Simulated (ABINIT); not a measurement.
BaAs2Ru2:

```
Ba Ru As
1.0
    -2.08560    2.08560    6.21246
     2.08560   -2.08560    6.21246
     2.08560    2.08560   -6.21246
Ba Ru As
1 2 2
Direct
  0.00000 0.00000 0.00000
  0.25000 0.75000 0.50000
  0.75000 0.25000 0.50000
  0.34863 0.34863 0.00000
  0.65137 0.65137 0.00000
```

The cell is a database's computed one.

Base run:

* Program: ABINIT 10.8.3 (patched build)
* Functional: PBEsol
* Potentials or basis: JTH PAW PBE v2.0
* Cutoff: 408 eV
* k mesh: 7 × 7 × 7
* Occupations: fermi-dirac, width 0.05 eV
* Spin: no spin polarisation

Its results: band gap on the k mesh none (metal or under the smearing width); pressure -2.6 GPa; largest force 0.036 eV/Å.

Q: The run is repeated on the same cell with these changes: functional from PBEsol to PBE. What comes out?

A: Band gap on the k mesh none (metal or under the smearing width); pressure 1.8 GPa; largest force 0.354 eV/Å.

PBE binds less tightly than PBEsol, so the same cell stands under more pressure.

Caveats: this set's barium file shifts pressures by 1.5 GPa and gaps by 0.1 eV against other sets; the PAW data sets were made with another functional, which shifts forces and pressure a little (some runs).

Wall times with 5 atoms in the input: PBEsol single point, 5.7 min; PBE single point, 5.8 min. They ran on one thread of Arm Neoverse V2. Launch command: `abinit run.abi > log 2>&1`. This isn't a like-for-like benchmark. The hosts were shared with other jobs.
